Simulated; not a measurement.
Runs of the program on ZrO2. Symmetry: Fm-3m, No. 225, cubic system. Conventional cell: a = 5.090 Å, b = 5.090 Å, c = 5.090 Å, α = 90.00°, β = 90.00°, γ = 90.00°. Around Zr (site symmetry m-3m) lie 8 O at 2.20 Å. O (site symmetry -43m) is surrounded by 4 Zr at 2.20 Å. Measurements of this composition are mostly on another form, of space group No. 14.

| task | level | cell | cutoff (eV) | basis error allowed | gap on the mesh (eV) | pressure (GPa) | V0 of scaled cells (Å³/atom) | B0 (GPa) |
| --- | --- | --- | --- | --- | --- | --- | --- | --- |
| equation of state | PBEsol | as given | - | 0.002 eV/atom | - | - | 10.82 | 254 |
| single point | PBE | atoms moved at random, drawn with an rms of 0.05 Å | 343 | 0.001 eV/atom | 3.48 | 4.8 | - | - |
| single point | PBE | as given | 313 | 0.001 eV/atom | (b) | (a) | - | - |
| equation of state | LDA | as given | - | 0.002 eV/atom | - | - | 10.58 | 271 |
| equation of state | PBE | as given | - | 0.001 eV/atom | - | - | (c) | 236 |
| equation of state | r2SCAN | as given | - | 0.002 eV/atom | - | - | 10.98 | 257 |

Alike in all rows: potentials or basis all-electron LAPW, scalar-relativistic; no spin polarisation; k mesh 9 × 9 × 9; smearing fermi-dirac 0.05 eV.

**Question.** Fill in the values left out.

**Answer.** (a) 3.7; (b) 3.41; (c) 11.16.

Caveats: an odd mesh through Γ misses points on the zone boundary, where band edges often lie (some runs).

A k mesh can miss the band edges, and the runs leave out spin-orbit coupling on Zr.

Wall times with 3 atoms in the input: PBE equation of state, 52 s; PBEsol equation of state, 52 s; LDA equation of state, 54 s; r2SCAN equation of state, 67 s; PBE single point (2 runs), 7.8 s to 2.3 min each. They ran on 2 threads of Arm Neoverse V1 or Intel Xeon Platinum 8375C (Ice Lake). The times give a sense of scale, and aren't a controlled comparison. The hosts were shared, and the program was a development build.
